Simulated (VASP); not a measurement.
Write the native input for VASP 6.6.1 that does the following.

- Task: single point
- Functional: PBE
- Potentials or basis: VASP PAW PBE potentials, release 64 (Cs_sv, I)
- Cutoff: 520 eV
- k mesh: 6 × 6 × 6
- Occupations: gaussian, width 0.02 eV
- Spin: no spin polarisation
- Dipole correction: no
- Further INCAR settings: ALGO = Normal; EDIFF = 1e-06; NBANDS = 15

The structure of CsI lies in POSCAR:

```
CsI
1.0
    4.4750463310     -0.1826680000     -0.1826680000
   -0.1826680000      4.4750463310      0.1826680000
   -0.1826680000      0.1826680000      4.4750463310
Cs I
1 1
Direct
    0.0000000000      0.0000000000      0.0000000000
    0.5000000000      0.5000000000      0.5000000000
```

The cell isn't the ideal one: strained and moved within a subgroup.

One way to write it, as run:

INCAR

```
  ALGO = Normal
  EDIFF = 1E-6
  ENCUT = 520
  GGA = PE
  ISIF = 2
  ISMEAR = 0
  LASPH = T
  LCHARG = F
  LREAL = F
  LWAVE = F
  NBANDS = 15
  NELM = 100
  PREC = Accurate
  SIGMA = 0.02
```

KPOINTS

```
k-points
0
Gamma
  6 6 6
```

Potentials or basis: VASP PAW PBE potentials, release 64 (Cs_sv, I).

Launch:

```console
$ cat potpaw_PBE.64/Cs_sv/POTCAR potpaw_PBE.64/I/POTCAR > POTCAR
$ mpirun -np 1 vasp_std > vasp.out
```

Results of the run:

* Pressure: 2.2 GPa
* Band gap on the k mesh: 4.10 eV, indirect (least direct gap 4.15 eV)

Caveat: spin-orbit coupling is left out, which moves the levels of the heavy elements.

Wall time 24 s on 1 thread of Intel(R) Xeon(R) Platinum 8488C (Sapphire Rapids), with other jobs on the host, peak memory 0.22 GiB.
